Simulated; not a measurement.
# ZrIr: how the settings move a relaxation

Question: which choices in the input matter for ZrIr?

Program: an electronic-structure code. Level of theory: reference: DFT, PBE, PAW with the program's default frozen-core files, scalar-relativistic. These are calculated values, not measurements.

**1. Starting point**

The structure is cubic, space group Pm-3m (No. 221). The conventional cell has a = 3.404 Å, b = 3.404 Å, c = 3.404 Å, α = 90.00°, β = 90.00°, γ = 90.00°. Zr (site symmetry m-3m) has 8 Ir at 2.95 Å as nearest neighbours. Around Ir (site symmetry m-3m) lie 8 Zr at 2.95 Å.

Coordinates:

```
CELL_PARAMETERS angstrom
3.40422 0.00000 0.00000
0.00000 3.40422 0.00000
0.00000 0.00000 3.40422
ATOMIC_POSITIONS crystal
Zr 0.50000 0.50000 0.50000
Ir 0.00000 0.00000 0.00000
```

**2. Baseline**

The input, input.yaml:

```yaml
crystal:
  lattice:
    - [3.4042201146, 0.0, 0.0]
    - [0.0, 3.4042201146, 0.0]
    - [0.0, 0.0, 3.4042201146]
  atoms:
    - { symbol: Zr, position: [0.5, 0.5, 0.5] }
    - { symbol: Ir, position: [0.0, 0.0, 0.0] }
kpoints:
  mp_grid: { grid: [10, 10, 10] }
scf:
  occupations: { method: fermi_dirac, width: 0.05 }
hamiltonian:
  xc: pbe
  pseudopotentials: { kind: paw }
output:
  forces: true
  stress: true
  efg: { contact_densities: true }
relax:
  f_tol: 0.005
  max_steps: 80
  cell: {}
```

Command:

```console
$ dft run input.yaml --threads 1 --pin off --max-ram 2048MiB --backend cpu --events-out ev --progress --plain --runs-dir out
```

The main lines of its log:

```text
[...]
Basis set: ecut = 420 eV, 751 PW (Γ), exchange–correlation on 48×48×48 points (8 copies of the dense FFT grid, shifted against one another)
[...]
k-points: 56 of 1000
[...]
SCF iter   1: F=—  HF=-16120.567161 eV  |F-HF|=—  |Δ(HF+E_count)|=         —  Δρ=5.30e-3  dr2=4.98e-3  ethr=1.77e-3  ⟨swp⟩=4.1  Hψ=4230  notcnv=0
preconditioner: auto → none  [metal: Δε(μ)=0.176 eV  Ē_g=4.978 eV  σ=0.050 eV  W_gap=0.48  n_scr=6 (ndim 8)  ℏωp=21.3 eV  f_vac=0.000  D(μ)=2.54/eV (n_scr^D=26)  sad-step TF]
SCF iter   2: F=—  HF=-16120.567475 eV  |F-HF|=—  |Δ(HF+E_count)|=   3.14e-4  Δρ=3.05e-3  dr2=2.47e-3  ethr=1.72e-5  ⟨swp⟩=1.9  Hψ=1664  notcnv=0
[...]
relax step   1: F+E_penalty+E_count = -16120.56719981 eV  Δ(F+E_penalty+E_count) = +0.000e0 eV  max|allowed force component| = 4.733e-30 eV/Å  Δτ_max = 0.0000 Å  P = -13.907 GPa  Ω = 39.451 Å³  (6 SCF iters, dr2 threshold 1.00e-7 eV, accepted)
[...]
Basis set: ecut = 420 eV, 691 PW (Γ), exchange–correlation on 48×48×48 points (8 copies of the dense FFT grid, shifted against one another)
[...]
relax step   2: F+E_penalty+E_count = -16120.64136135 eV  Δ(F+E_penalty+E_count) = -7.416e-2 eV  max|allowed force component| = 3.734e-29 eV/Å  Δτ_max = 0.0000 Å  P = +13.316 GPa  Ω = 33.958 Å³  energy of the carried Pulay correction = +1.505e-3 eV  (6 SCF ite
[...]
Basis set: ecut = 420 eV, 739 PW (Γ), exchange–correlation on 48×48×48 points (8 copies of the dense FFT grid, shifted against one another)
[...]
relax step   3: F+E_penalty+E_count = -16120.72337099 eV  Δ(F+E_penalty+E_count) = -8.201e-2 eV  max|allowed force component| = 2.761e-30 eV/Å  Δτ_max = 0.0000 Å  P = -1.725 GPa  Ω = 36.439 Å³  energy of the carried Pulay correction = +7.980e-4 eV  (6 SCF iter
[...]
relax step   4: F+E_penalty+E_count = -16120.72525809 eV  Δ(F+E_penalty+E_count) = -1.887e-3 eV  max|allowed force component| = 8.480e-30 eV/Å  Δτ_max = 0.0000 Å  P = -0.171 GPa  Ω = 36.136 Å³  energy of the carried Pulay correction = +8.818e-4 eV  (6 SCF iter
[...]
relax step   5: F+E_penalty+E_count = -16120.72528429 eV  Δ(F+E_penalty+E_count) = -2.620e-5 eV  max|allowed force component| = 1.341e-29 eV/Å  Δτ_max = 0.0000 Å  P = -0.002 GPa  Ω = 36.104 Å³  energy of the carried Pulay correction = +8.907e-4 eV  (6 SCF iter
[...]
SCF iter   5: F=—  HF=-16120.724201 eV  |F-HF|=—  |Δ(HF+E_count)|=  6.29e-10  Δρ=2.82e-7  dr2=2.18e-11  ethr=5.45e-12  ⟨swp⟩=1.8  Hψ=1220  notcnv=0
SCF iter   6: F=-16120.724201 eV  HF=-16120.724201 eV  |F-HF|=1.09e-11  |Δ(HF+E_count)|=  1.09e-11  Δρ=4.86e-8  dr2=6.91e-13  ethr=1.00e-12  ⟨swp⟩=5.0  Hψ=4300  notcnv=0
[...]
relax step   6: F+E_penalty+E_count = -16120.72420085 eV  Δ(F+E_penalty+E_count) = +1.083e-3 eV  max|allowed force component| = 5.785e-30 eV/Å  Δτ_max = 0.0000 Å  P = +0.014 GPa  Ω = 36.104 Å³  stress off target by 1.39e-2 GPa  SCF on the basis re-selected at 
[...]
SCF converged after 6 iterations
Free energy (F): -16120.724201 eV
[...]
E sigma→0 (E₀):  -16120.715689 eV
[...]
Fermi energy:    19.384458 eV
[...]
  P = ⅓ Tr σ = 0.0139 GPa (0.139 kbar)
[...]
--- Relaxed structure (5 steps of the walk, 5 accepted, 1 SCFs on fresh bases) ---
[...]
```

Wall time 16 s (1 thread of Arm Neoverse V1, shared host); peak memory 0.41 GiB.

**3. Changing settings: ecutrho_ratio 8**

input.yaml: that of step 2 with these lines changed.

```diff
@@ -19,2 +19,6 @@
   efg: { contact_densities: true }
+  write_density: true
+  write_potential: true
+  elf: true
+  volumetric_format: npy
 relax:
@@ -23 +27,3 @@
   cell: {}
+basis:
+  ecutrho_ratio: 8
```

Command:

```console
$ dft run input.yaml --threads 1 --pin off --max-ram 2048MiB --backend cpu --events-out ev --progress --plain --runs-dir out
```

Output:

```text
Zr, Ir: output.efg is read without spin–orbit coupling, which moves field gradients at and beside such atoms by some per cent and up to a factor of two; PAW files take it under magnetization.noncollinear and magnetization.spin_orbit
Engine: dft
Pseudopotentials: kind: paw
Pseudopotential: Zr, paw, valence charge 12, recommended cutoff 420 eV (normal)
Pseudopotential: Ir, paw, valence charge 17, recommended cutoff 420 eV (normal)
Functional definition: PBE
  parameter kappa = 0.804
  parameter beta = 0.06672455060314922
  exchange = pbe_x(kappa = kappa, mu = beta*pi^2/3)
  correlation = pbe_c(beta = beta)
Crystal: 2 atoms, lattice volume = 39.451 Å³
Basis set: ecut = 420 eV, 751 PW (Γ), exchange–correlation on 72×72×72 points (8 copies of the dense FFT grid, shifted against one another)
Bands: 19, of which v1, the nominal top of the filled ones, is band 15 counted from 1 (14 counted from 0)
Symmetry: 48 space group operations
Space group: Pm-3m (ITA 221), of the structure as read, at distance tolerance 3.4e-5 Å
k-points: 56 of 1000
Non-local potential: Zr, projectors of the file, l = 0: 3, l = 1: 2, l = 2: 2, l = 3: 2
Non-local potential: Ir, projectors of the file, l = 0: 3, l = 1: 2, l = 2: 2, l = 3: 1
PAW form: soft (Blöchl's): semilocal exchange-correlation on the pseudo side does not see the compensation charge
PAW one-centre angular grid: Zr, 590 points (default); XC on 64 Gauss nodes
PAW one-centre angular grid: Ir, 590 points (default); XC on 64 Gauss nodes
Initial density: superposition of atomic densities (neutral atoms: chi_scale 0, normalization atom), corrected by the library's trained network
Initial wavefunctions: pseudopotential atomic-orbital guess
Functional: x = pbe(κ = 0.804, μ = 0.2195149727645171), c = pbe(β = 0.06672455060314922)
SCF iter   1: F=—  HF=-16120.567145 eV  |F-HF|=—  |Δ(HF+E_count)|=         —  Δρ=5.31e-3  dr2=4.99e-3  ethr=1.77e-3  ⟨swp⟩=4.1  Hψ=4227  notcnv=0
preconditioner: auto → none  [metal: Δε(μ)=0.176 eV  Ē_g=4.978 eV  σ=0.050 eV  W_gap=0.48  n_scr=6 (ndim 8)  ℏωp=21.3 eV  f_vac=0.000  D(μ)=2.54/eV (n_scr^D=26)  sad-step TF]
SCF iter   2: F=—  HF=-16120.567448 eV  |F-HF|=—  |Δ(HF+E_count)|=   3.03e-4  Δρ=3.06e-3  dr2=2.47e-3  ethr=1.72e-5  ⟨swp⟩=1.8  Hψ=1636  notcnv=0
SCF iter   3: F=—  HF=-16120.567196 eV  |F-HF|=—  |Δ(HF+E_count)|=   2.52e-4  Δρ=3.55e-4  dr2=3.71e-5  ethr=8.52e-6  ⟨swp⟩=1.3  Hψ=1101  notcnv=0
SCF iter   4: F=—  HF=-16120.567197 eV  |F-HF|=—  |Δ(HF+E_count)|=   9.80e-7  Δρ=4.37e-5  dr2=5.78e-7  ethr=1.28e-7  ⟨swp⟩=2.3  Hψ=1456  notcnv=0
iter 5 did not close the SCF: its close was put off for the readings that it lacked (scf_convergence_deferred on its scf_iter line)
SCF iter   5: F=-16120.567197 eV  HF=-16120.567197 eV  |F-HF|=5.63e-8  |Δ(HF+E_count)|=   7.19e-8  Δρ=1.41e-5  dr2=7.34e-8  ethr=1.99e-9  ⟨swp⟩=2.0  Hψ=1842  notcnv=0
SCF iter   6: F=-16120.567197 eV  HF=-16120.567197 eV  |F-HF|=1.02e-10  |Δ(HF+E_count)|=   1.87e-8  Δρ=1.97e-6  dr2=6.31e-10  ethr=2.53e-10  ⟨swp⟩=4.8  Hψ=5863  notcnv=0
SCF 1 converged in 6 iterations: F = -16120.567197 eV  dr2 = 6.31e-10
relax step   1: F+E_penalty+E_count = -16120.56719698 eV  Δ(F+E_penalty+E_count) = +0.000e0 eV  max|allowed force component| = 4.010e-30 eV/Å  Δτ_max = 0.0000 Å  P = -13.907 GPa  Ω = 39.451 Å³  (6 SCF iters, dr2 threshold 1.00e-7 eV, accepted)
Crystal: 2 atoms, lattice volume = 33.958 Å³
Basis set: ecut = 420 eV, 691 PW (Γ), exchange–correlation on 72×72×72 points (8 copies of the dense FFT grid, shifted against one another)
Initial density: handed on by an earlier stage of this run
Initial wavefunctions: those handed on with the density
iter 1 solved again at ethr=1.23e-3 eV; its pass at ethr=3.10e-3 eV (dr2=3.56e-1 eV) is discarded
SCF iter   1: F=—  HF=-16120.690240 eV  |F-HF|=—  |Δ(HF+E_count)|=         —  Δρ=2.35e-2  dr2=3.58e-1  ethr=1.23e-3  ⟨swp⟩=1.0  Hψ=5860  notcnv=0
preconditioner: auto → none  [metal: Δε(μ)=0.026 eV  Ē_g=5.739 eV  σ=0.050 eV  W_gap=0.13  n_scr=6 (ndim 8)  ℏωp=23.0 eV  f_vac=0.000  D(μ)=1.87/eV (n_scr^D=18)]
SCF iter   2: F=—  HF=-16120.649667 eV  |F-HF|=—  |Δ(HF+E_count)|=   4.06e-2  Δρ=8.95e-3  dr2=5.50e-2  ethr=1.23e-3  ⟨swp⟩=1.4  Hψ=1109  notcnv=0
SCF iter   3: F=—  HF=-16120.641509 eV  |F-HF|=—  |Δ(HF+E_count)|=   8.16e-3  Δρ=1.69e-3  dr2=1.29e-3  ethr=1.89e-4  ⟨swp⟩=2.1  Hψ=1356  notcnv=0
SCF iter   4: F=—  HF=-16120.641359 eV  |F-HF|=—  |Δ(HF+E_count)|=   1.50e-4  Δρ=3.29e-4  dr2=2.04e-5  ethr=4.44e-6  ⟨swp⟩=1.4  Hψ=1167  notcnv=0
SCF iter   5: F=—  HF=-16120.641359 eV  |F-HF|=—  |Δ(HF+E_count)|=   9.14e-8  Δρ=4.53e-5  dr2=8.72e-7  ethr=7.05e-8  ⟨swp⟩=2.2  Hψ=1524  notcnv=0
SCF iter   6: F=-16120.641359 eV  HF=-16120.641359 eV  |F-HF|=1.82e-11  |Δ(HF+E_count)|=   6.32e-8  Δρ=5.35e-6  dr2=3.88e-9  ethr=6.90e-10  ⟨swp⟩=7.9  Hψ=6402  notcnv=0
SCF 2 converged in 6 iterations: F = -16120.641359 eV  dr2 = 3.88e-9
relax step   2: F+E_penalty+E_count = -16120.64135881 eV  Δ(F+E_penalty+E_count) = -7.416e-2 eV  max|allowed force component| = 1.236e-29 eV/Å  Δτ_max = 0.0000 Å  P = +13.316 GPa  Ω = 33.958 Å³  energy of the carried Pulay correction = +1.505e-3 eV  (6 SCF iters, dr2 threshold 2.00e-7 eV, accepted)
Crystal: 2 atoms, lattice volume = 36.439 Å³
Basis set: ecut = 420 eV, 739 PW (Γ), exchange–correlation on 72×72×72 points (8 copies of the dense FFT grid, shifted against one another)
iter 1 solved again at ethr=3.36e-4 eV; its pass at ethr=3.10e-3 eV (dr2=9.75e-2 eV) is discarded
SCF iter   1: F=—  HF=-16120.736576 eV  |F-HF|=—  |Δ(HF+E_count)|=         —  Δρ=1.16e-2  dr2=9.81e-2  ethr=3.36e-4  ⟨swp⟩=1.0  Hψ=5618  notcnv=0
preconditioner: auto → none  [metal: Δε(μ)=0.018 eV  Ē_g=5.503 eV  σ=0.050 eV  W_gap=0.09  n_scr=6 (ndim 8)  ℏωp=22.2 eV  f_vac=0.000  D(μ)=2.23/eV (n_scr^D=26)]
SCF iter   2: F=—  HF=-16120.725241 eV  |F-HF|=—  |Δ(HF+E_count)|=   1.13e-2  Δρ=4.18e-3  dr2=1.33e-2  ethr=3.36e-4  ⟨swp⟩=1.4  Hψ=1104  notcnv=0
SCF iter   3: F=—  HF=-16120.723364 eV  |F-HF|=—  |Δ(HF+E_count)|=   1.88e-3  Δρ=6.80e-4  dr2=1.76e-4  ethr=4.60e-5  ⟨swp⟩=1.4  Hψ=1126  notcnv=0
SCF iter   4: F=—  HF=-16120.723367 eV  |F-HF|=—  |Δ(HF+E_count)|=   2.57e-6  Δρ=1.52e-4  dr2=3.81e-6  ethr=6.07e-7  ⟨swp⟩=1.8  Hψ=1170  notcnv=0
iter 5 did not close the SCF: its close was put off for the readings that it lacked (scf_convergence_deferred on its scf_iter line)
SCF iter   5: F=-16120.723368 eV  HF=-16120.723368 eV  |F-HF|=8.76e-9  |Δ(HF+E_count)|=   1.60e-6  Δρ=1.25e-5  dr2=2.45e-8  ethr=1.31e-8  ⟨swp⟩=2.5  Hψ=1749  notcnv=0
SCF iter   6: F=-16120.723368 eV  HF=-16120.723368 eV  |F-HF|=4.98e-10  |Δ(HF+E_count)|=   1.97e-8  Δρ=1.52e-6  dr2=6.46e-10  ethr=8.46e-11  ⟨swp⟩=4.8  Hψ=6008  notcnv=0
SCF 3 converged in 6 iterations: F = -16120.723368 eV  dr2 = 6.46e-10
relax step   3: F+E_penalty+E_count = -16120.72336829 eV  Δ(F+E_penalty+E_count) = -8.201e-2 eV  max|allowed force component| = 4.667e-30 eV/Å  Δτ_max = 0.0000 Å  P = -1.725 GPa  Ω = 36.439 Å³  energy of the carried Pulay correction = +7.981e-4 eV  (6 SCF iters, dr2 threshold 2.00e-7 eV, accepted)
Crystal: 2 atoms, lattice volume = 36.136 Å³
iter 1 solved again at ethr=4.32e-6 eV; its pass at ethr=3.10e-3 eV (dr2=1.25e-3 eV) is discarded
SCF iter   1: F=—  HF=-16120.725431 eV  |F-HF|=—  |Δ(HF+E_count)|=         —  Δρ=1.35e-3  dr2=1.30e-3  ethr=4.32e-6  ⟨swp⟩=2.0  Hψ=4881  notcnv=0
preconditioner: auto → none  [metal: Δε(μ)=0.092 eV  Ē_g=5.475 eV  σ=0.050 eV  W_gap=0.41  n_scr=6 (ndim 8)  ℏωp=22.3 eV  f_vac=0.000  D(μ)=2.06/eV (n_scr^D=18)]
SCF iter   2: F=—  HF=-16120.725286 eV  |F-HF|=—  |Δ(HF+E_count)|=   1.46e-4  Δρ=4.98e-4  dr2=1.86e-4  ethr=4.32e-6  ⟨swp⟩=1.0  Hψ=1065  notcnv=0
SCF iter   3: F=—  HF=-16120.725255 eV  |F-HF|=—  |Δ(HF+E_count)|=   3.02e-5  Δρ=8.01e-5  dr2=2.59e-6  ethr=6.42e-7  ⟨swp⟩=1.4  Hψ=1106  notcnv=0
iter 4 did not close the SCF: its close was put off for the readings that it lacked (scf_convergence_deferred on its scf_iter line)
SCF iter   4: F=-16120.725255 eV  HF=-16120.725255 eV  |F-HF|=9.98e-9  |Δ(HF+E_count)|=   7.89e-8  Δρ=1.63e-5  dr2=4.51e-8  ethr=8.95e-9  ⟨swp⟩=1.8  Hψ=1175  notcnv=0
iter 5 did not close the SCF: its close was put off for the readings that it lacked (scf_convergence_deferred on its scf_iter line)
SCF iter   5: F=-16120.725255 eV  HF=-16120.725255 eV  |F-HF|=1.38e-10  |Δ(HF+E_count)|=   1.69e-8  Δρ=1.52e-6  dr2=3.25e-10  ethr=1.56e-10  ⟨swp⟩=2.2  Hψ=1748  notcnv=0
SCF iter   6: F=-16120.725255 eV  HF=-16120.725255 eV  |F-HF|=7.28e-12  |Δ(HF+E_count)|=  2.20e-10  Δρ=1.75e-7  dr2=7.61e-12  ethr=1.12e-12  ⟨swp⟩=4.0  Hψ=5496  notcnv=0
SCF 4 converged in 6 iterations: F = -16120.725255 eV  dr2 = 7.61e-12
relax step   4: F+E_penalty+E_count = -16120.72525538 eV  Δ(F+E_penalty+E_count) = -1.887e-3 eV  max|allowed force component| = 7.100e-30 eV/Å  Δτ_max = 0.0000 Å  P = -0.171 GPa  Ω = 36.136 Å³  energy of the carried Pulay correction = +8.820e-4 eV  (6 SCF iters, dr2 threshold 2.00e-7 eV, accepted)
Crystal: 2 atoms, lattice volume = 36.104 Å³
iter 1 solved again at ethr=4.73e-8 eV; its pass at ethr=3.10e-3 eV (dr2=1.37e-5 eV) is discarded
SCF iter   1: F=—  HF=-16120.725284 eV  |F-HF|=—  |Δ(HF+E_count)|=         —  Δρ=1.43e-4  dr2=1.47e-5  ethr=4.73e-8  ⟨swp⟩=2.1  Hψ=4707  notcnv=0
preconditioner: auto → none  [metal: Δε(μ)=0.084 eV  Ē_g=5.487 eV  σ=0.050 eV  W_gap=0.38  n_scr=6 (ndim 8)  ℏωp=22.3 eV  f_vac=0.000  D(μ)=2.06/eV (n_scr^D=18)]
SCF iter   2: F=—  HF=-16120.725282 eV  |F-HF|=—  |Δ(HF+E_count)|=   1.75e-6  Δρ=5.27e-5  dr2=2.09e-6  ethr=4.73e-8  ⟨swp⟩=1.0  Hψ=1064  notcnv=0
iter 3 did not close the SCF: its close was put off for the readings that it lacked (scf_convergence_deferred on its scf_iter line)
SCF iter   3: F=-16120.725282 eV  HF=-16120.725282 eV  |F-HF|=2.07e-8  |Δ(HF+E_count)|=   2.96e-7  Δρ=8.53e-6  dr2=2.94e-8  ethr=7.21e-9  ⟨swp⟩=1.3  Hψ=1111  notcnv=0
iter 4 did not close the SCF: its close was put off for the readings that it lacked (scf_convergence_deferred on its scf_iter line)
SCF iter   4: F=-16120.725282 eV  HF=-16120.725282 eV  |F-HF|=1.11e-10  |Δ(HF+E_count)|=  9.11e-10  Δρ=1.75e-6  dr2=5.21e-10  ethr=1.01e-10  ⟨swp⟩=1.7  Hψ=1175  notcnv=0
iter 5 did not close the SCF: its close was put off for the readings that it lacked (scf_convergence_deferred on its scf_iter line)
SCF iter   5: F=-16120.725282 eV  HF=-16120.725282 eV  |F-HF|=1.82e-12  |Δ(HF+E_count)|=  1.75e-10  Δρ=1.61e-7  dr2=3.68e-12  ethr=1.80e-12  ⟨swp⟩=2.3  Hψ=1768  notcnv=0
SCF iter   6: F=-16120.725282 eV  HF=-16120.725282 eV  |F-HF|=1.82e-12  |Δ(HF+E_count)|=  1.82e-12  Δρ=1.85e-8  dr2=7.94e-14  ethr=1.00e-12  ⟨swp⟩=3.9  Hψ=4327  notcnv=0
SCF 5 converged in 6 iterations: F = -16120.725282 eV  dr2 = 7.94e-14
relax step   5: F+E_penalty+E_count = -16120.72528159 eV  Δ(F+E_penalty+E_count) = -2.620e-5 eV  max|allowed force component| = 1.841e-29 eV/Å  Δτ_max = 0.0000 Å  P = -0.002 GPa  Ω = 36.104 Å³  energy of the carried Pulay correction = +8.909e-4 eV  (6 SCF iters, accepted)
Basis set: ecut = 420 eV, 739 PW (Γ), exchange–correlation on 64×64×64 points (8 copies of the dense FFT grid, shifted against one another)
Initial wavefunctions: pseudopotential atomic-orbital guess (no wavefunctions were taken with the density)
iter 1 solved again at ethr=7.80e-9 eV; its pass at ethr=3.10e-3 eV (dr2=2.26e-6 eV) is discarded
SCF iter   1: F=—  HF=-16120.724199 eV  |F-HF|=—  |Δ(HF+E_count)|=         —  Δρ=2.13e-4  dr2=2.54e-6  ethr=7.80e-9  ⟨swp⟩=3.0  Hψ=7527  notcnv=0
preconditioner: auto → none  [metal: Δε(μ)=0.083 eV  Ē_g=5.488 eV  σ=0.050 eV  W_gap=0.38  n_scr=6 (ndim 8)  ℏωp=22.3 eV  f_vac=0.000  D(μ)=2.06/eV (n_scr^D=18)]
SCF iter   2: F=—  HF=-16120.724198 eV  |F-HF|=—  |Δ(HF+E_count)|=   6.72e-7  Δρ=1.00e-4  dr2=4.92e-7  ethr=7.80e-9  ⟨swp⟩=3.0  Hψ=1822  notcnv=0
SCF iter   3: F=—  HF=-16120.724198 eV  |F-HF|=—  |Δ(HF+E_count)|=   3.15e-7  Δρ=1.09e-5  dr2=1.82e-8  ethr=1.69e-9  ⟨swp⟩=2.9  Hψ=1819  notcnv=0
SCF iter   4: F=—  HF=-16120.724198 eV  |F-HF|=—  |Δ(HF+E_count)|=   6.25e-9  Δρ=3.00e-6  dr2=1.64e-9  ethr=6.26e-11  ⟨swp⟩=2.2  Hψ=1880  notcnv=0
SCF iter   5: F=—  HF=-16120.724198 eV  |F-HF|=—  |Δ(HF+E_count)|=  6.22e-10  Δρ=2.88e-7  dr2=2.27e-11  ethr=5.65e-12  ⟨swp⟩=1.8  Hψ=1220  notcnv=0
SCF iter   6: F=-16120.724198 eV  HF=-16120.724198 eV  |F-HF|=0.00e0  |Δ(HF+E_count)|=  3.64e-12  Δρ=4.91e-8  dr2=6.32e-13  ethr=1.00e-12  ⟨swp⟩=5.0  Hψ=4345  notcnv=0
SCF 6 converged in 6 iterations: F = -16120.724198 eV  dr2 = 6.32e-13
relax step   6: F+E_penalty+E_count = -16120.72419819 eV  Δ(F+E_penalty+E_count) = +1.083e-3 eV  max|allowed force component| = 2.183e-29 eV/Å  Δτ_max = 0.0000 Å  P = +0.014 GPa  Ω = 36.104 Å³  stress off target by 1.39e-2 GPa  SCF on the basis re-selected at this cell (its energy is not comparable with the rows above)  (6 SCF iters)
basis re-selected at this cell: Δ(F+E_penalty+E_count) = +1.083e-3 eV, ΔP = +0.016 GPa vs the last step (what re-selecting the basis moved, of the pressure what is left beyond the Pulay correction that the steps carried, after the strain that the cell walked since its last selection, with what the two solves' SCF thresholds leave and, on support functions, any second-order correction that the steps lacked; it is no measure of the basis error at this ecutwfc). The dense FFT grid was sized anew with the basis: this SCF ran on 32×32×32 points, the steps before it on 36×36×36, so part of this shift can come from that change (see relax.cell in the input reference). This SCF's stress stands 1.39e-2 GPa from its target on what of the cell is left free (relax.cell.stress_tol is 5.00e-2 GPa) and its largest allowed force component is 2.18e-29 eV/Å (relax.f_tol is 5.00e-3 eV/Å): within both
SCF converged after 6 iterations
Free energy (F): -16120.724198 eV
Harris-Foulkes:  -16120.724198 eV  (|F-HF|=0.00e0)
Internal energy: -16120.707174 eV  (E = F + TS)
E sigma→0 (E₀):  -16120.715686 eV
Entropy (-TS):   -0.017024 eV (-8.512 meV/atom)
Fermi energy:    19.384459 eV
--- Per-component energies (eV) ---
  E_band       = -224.325283
  E_kinetic    = 956.481368
  E_local      = -1937.281240  (includes V_loc(G=0)·N_el)
  E_nonlocal   = 152.781184
  E_hartree    = 703.998272
  E_xc         = -430.232547
  E_vxc        = -491.754796  (∫ρ·V_xc dr)
  E_paw        = -12177.447545  (= ΣΔE_a)
  E_vpaw       = -312.548310  (= ΣTr[D̂ρ^β])
  E_aug_tail   = -0.000013  (compensation charges beyond the density's cutoff)
  E_ewald      = -3389.006652
  E_smearing   = -0.017024  (= −TS)
  E_closure    = 0.000000  (closes the sum)
  Σ components = -16120.724198   (vs F -16120.724198, Δ=0.00e0)
--- Forces (eV/Å), atoms counted from 1 ---
  atom   1  Zr    -0.00000000    -0.00000000    -0.00000000
  atom   2  Ir     0.00000000    -0.00000000     0.00000000
  max |Σ_I F_I| component: 4.89e-29 eV/Å
--- Stress (GPa, compression-positive) ---
        0.013858      -0.000000      -0.000000
       -0.000000       0.013858      -0.000000
       -0.000000      -0.000000       0.013858
  P = ⅓ Tr σ = 0.0139 GPa (0.139 kbar)
--- PAW observables at the nuclei: V_zz in 10²¹ V/m², potentials from the cell's mean, atoms counted from 1 ---
  atom   1  Zr V_zz =    -0.000000   η = 0.0000   by run symmetry: forbidden
            electrostatic potential = -5934.862934 V   contact ρ = 490532.155308 e/Å³
  atom   2  Ir V_zz =    +0.000000   η = 0.0000   by run symmetry: forbidden
            electrostatic potential = -15789.725488 V   contact ρ = 11166254.052817 e/Å³
--- Band table (eV; the first three rows and the last of 56) ---
  k-point 0: bands = ["-72.8284", "-30.0086", "-29.7115", "-29.7115", "-29.7115", "-7.8595", "-7.8595", "-7.8595", "11.1497", "13.9521", "13.9521", "16.9426", "16.9426", "16.9426", "20.6666", "20.6666", "23.6168", "23.6168", "23.6168"]
  k-point 1: bands = ["-72.8283", "-30.0212", "-29.7111", "-29.7111", "-29.6997", "-7.9034", "-7.8577", "-7.8577", "11.3545", "14.0436", "14.1039", "16.9195", "16.9195", "16.9968", "20.4385", "20.7426", "22.9114", "22.9114", "23.4853"]
  k-point 2: bands = ["-72.8280", "-30.0509", "-29.7099", "-29.7099", "-29.6720", "-8.0169", "-7.8532", "-7.8532", "11.9393", "14.3088", "14.5088", "16.8683", "16.8683", "17.1469", "19.8356", "20.8574", "21.7628", "21.7628", "23.1392"]
  k-point 55: bands = ["-72.8250", "-29.9090", "-29.7501", "-29.7501", "-29.7501", "-8.1967", "-8.1967", "-8.1967", "15.7826", "15.7826", "15.7826", "16.8849", "16.8849", "16.8849", "18.7316", "18.7316", "22.1646", "23.9055", "23.9055"]
--- Relaxed structure (5 steps of the walk, 5 accepted, 1 SCFs on fresh bases) ---
  F+E_penalty+E_count = -16120.72419819 eV   max|allowed force component| = 2.183e-29 eV/Å   (the final SCF, on the basis selected at the relaxed cell)
  cell:  # Å, volume = 36.1043 Å³
    - [3.3051130037591703, 6.540137102814988e-34, -8.305572885169955e-34]
    - [5.57717213062137e-34, 3.3051130037591703, 2.5679065925163143e-34]
    - [-8.626561209234493e-34, 1.2839532962581572e-34, 3.3051130037591703]
  atoms:
    - { symbol: Zr, position: [0.5000000000000001, 0.5000000000000001, 0.5000000000000001] }
    - { symbol: Ir, position: [-1.4143694293809828e-35, 1.296505310264399e-35, 1.414369429379388e-35] }
```

Wall time 19 s (1 thread of Arm Neoverse V1, shared host); peak memory 0.46 GiB.

Changing the numerical grids leaves the energy as it was (0.0 meV/atom).

**4. Comparison**

| run | ending | energy change | pressure (GPa) | gap (eV) | force (eV/Å) | cycles | time |
| --- | --- | --- | --- | --- | --- | --- | --- |
| reference | converged | 0 | 0.0 | 0.00 | 0.00 | 36 | 16 s |
| 1: ecutrho_ratio 8 | converged | 0.0 meV/atom | 0.0 | 0.00 | 0.00 | 36 | 19 s |

Times don't compare one to one where runs were asked for different outputs or read a saved state (see the inputs); cycles may leave out searches for a lower state.

What this shows: Changing the numerical grids hardly moves the energy: 0.0 meV/atom.
